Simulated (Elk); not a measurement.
Sn: equation of state with PBEsol

Crystal: Sn.

```
Sn
1.0
    -1.89465    1.89465    1.89465
     1.89465   -1.89465    1.89465
     1.89465    1.89465   -1.89465
Sn
1
Direct
  0.00000 0.00000 0.00000
```

This isn't the form of Sn at room conditions, which is tetragonal (white tin).

```json
{
  "Program": "Elk 11.2.3 (patched build)",
  "Task": "equation of state",
  "Functional": "PBEsol",
  "Potentials or basis": "APW+lo converged",
  "rgkmax": "10",
  "k mesh": "10 × 10 × 10",
  "Occupations": "fermi-dirac, width 0.05 eV",
  "Spin": "no spin polarisation"
}
```

```json
{"Equilibrium volume": "25.98 Å³/atom", "Bulk modulus": "52 GPa", "Pressure derivative of the bulk modulus": "4.7 (rough: it moves with the points fitted)"}
```

Energy against volume, from the lowest point:
```tsv
volume (Å³/atom)	energy (meV/atom)
25.573	0.99
26.117	0.00
26.661	2.69
27.205	8.66
27.749	17.32
28.293	28.61
28.837	42.19
```

All runs of the series together: 4.1 min on 2 threads of Intel(R) Xeon(R) Processor @ 2.50GHz (Skylake/Cascade Lake) (shared host).
